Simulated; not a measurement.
**Straining ScCu**

Theory: DFT PBEsol, scalar-relativistic, plane waves, PAW. Run with 420 eV cutoff, 16×16×16 k-mesh, Gaussian smearing of 0.10 eV, no spin polarisation.

The relaxed crystal:

```
Sc Cu
1.0
     3.20939    0.00000    0.00000
     0.00000    3.20939    0.00000
     0.00000    0.00000    3.20939
Sc Cu
1 1
Direct
  0.50000 0.50000 0.50000
  0.00000 0.00000 0.00000
```

Deformation: biaxial strain in the a-b plane, with the length and tilt of c and the atoms relaxed, all within the symmetry that the strain leaves. Energies are extrapolated to zero smearing.

| strain (%) | ΔE (meV/atom) | a (Å) | b (Å) | c (Å) |
| --- | --- | --- | --- | --- |
| -3.0 | 14.1 | 3.113 | 3.113 | 3.322 |
| -2.0 | 6.8 | 3.145 | 3.145 | 3.278 |
| -1.0 | 1.7 | 3.177 | 3.177 | 3.239 |
| +0.0 | 0.0 | 3.209 | 3.209 | 3.209 |
| +1.0 | 1.8 | 3.241 | 3.241 | 3.180 |
| +2.0 | 7.0 | 3.274 | 3.274 | 3.151 |
| +3.0 | 14.7 | 3.306 | 3.306 | 3.117 |

(1) Does one stiffness describe the whole range?

(2) How does the free axis c answer a small strain?

## Answers

(1) No: the innermost pair of points gives (1/V) d²E/dε² = 346 GPa and a cubic fit over all points 308 GPa, so terms beyond the third order count over this range.

(2) Between the innermost points its strain is -0.92 times the applied one.

Wall-clock times with 2 atoms in the input, where recorded: PBEsol single point, 5.2 s on one thread of Arm Neoverse V1; PBEsol cell relaxation (6 runs), 20 to 22 s each on one thread of AMD EPYC 9R45 (Zen 5). Each time covers all that its run computed. The hosts were shared, so the times are rough. The program was a development build.
